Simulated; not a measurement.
## MoSe$_{2}$: Mo vacancy

Computed with an electronic-structure code, DFT PBE, scalar-relativistic, plane waves, PAW. Run with 420 eV cutoff, 2×2×2 k-mesh, shifted by half a step, Gaussian smearing of 0.01 eV, collinear spin.

Host crystal, relaxed:

```xyz
3
Lattice="1.6605 0.9587 7.4958 -1.6605 0.9587 7.4958 0.0000 -1.9174 7.4958" Properties=species:S:1:pos:R:3 pbc="T T T"
Mo    0.0000    0.0000   14.9940
Se    0.0000    0.0000    9.1669
Se    0.0000    0.0000    5.8296
```

Supercell of 39 atoms, rows in host cell vectors: -1 2 -2; 2 -2 -1; -2 -1 2. Atoms relax at the host's cell, keeping the symmetry that the supercell leaves at the site. The cell is small, so energies carry finite-size errors of tenths of an eV. The host's Kohn–Sham gap is 1.42 eV.

Defect: Mo vacancy at (0.667, 0.667, 0.667) of the host cell, charge -1.

Task: Give the relaxed supercell.

Result:
```xyz
38
Lattice="-4.9814 4.7934 -7.4958 6.6419 1.9174 -7.4958 -1.6605 -6.7108 -7.4958" Properties=species:S:1:pos:R:3 pbc="T T T"
Mo    1.6879    4.8226  -14.9898
Mo    1.6215    2.8852   -7.4940
Mo    3.3744   -3.8147  -14.9885
Mo   -1.6596   -0.9696  -14.9897
Mo    1.6720   -2.9144   -7.4940
Mo   -1.6704    2.8808   -7.4939
Mo   -4.9724   -0.9525  -14.9897
Mo    1.6698   -0.9845  -14.9881
Mo   -1.6428   -2.8550   -7.4924
Mo   -0.0094    1.8610  -14.9885
Mo   -0.0441    0.0363   -7.4927
Mo   -3.3480    0.0049   -7.4924
Se    3.3210    0.0000  -13.3211
Se    0.0299   -1.8929   -5.8324
Se    1.6243    2.8897  -13.3282
Se   -1.6977    0.9688   -5.8153
Se    0.0097    5.7638  -13.3647
Se    1.6667   -2.9142  -13.3282
Se   -1.6552    2.8617  -13.3647
Se    1.6455    0.9613   -5.8689
Se   -4.9745   -2.8585  -13.3100
Se   -1.6791   -2.8788  -13.3100
Se    5.0089   -2.8488  -13.3110
Se    0.0098   -0.0373  -13.3110
Se   -3.3092   -0.0147  -13.3100
Se   -3.3210   -1.9174   -9.1584
Se    0.0295   -1.8930   -9.1533
Se    1.6247    2.8894  -16.6491
Se   -1.6979    0.9689   -9.1710
Se    4.9904    0.9703   -9.1175
Se    1.6668   -2.9137  -16.6491
Se    3.3266   -1.9310   -9.1175
Se    1.6459    0.9606   -9.1175
Se   -3.3137    3.8527   -9.1742
Se   -0.0192    3.8320   -9.1742
Se   -1.6329   -4.7661   -9.1710
Se    0.0099   -0.0376  -16.6667
Se   -3.3090   -0.0153  -16.6700
```
Around the defect: 6 Se at 2.52 Å. The run ended with a moment of 3.50 μB, which may not be the ground spin state.

This form isn't the usual stable structure of the compound.

Wall-clock times, where recorded: PBE single point (39 atoms), 51 s on 4 threads of Intel Xeon at 2.5 GHz (Skylake/Cascade Lake); PBE relaxation (5 runs, 38 atoms), 2.8 to 6.9 min each on 4 threads of Intel Xeon 6975P-C (Granite Rapids). Launch command: `dft run input.yaml --threads 4 --pin off --max-ram 10240MiB --backend cpu --events-out ev --progress --plain --runs-dir out`. This isn't a like-for-like benchmark. The machines were shared, so the times are rough. The program was a development build.
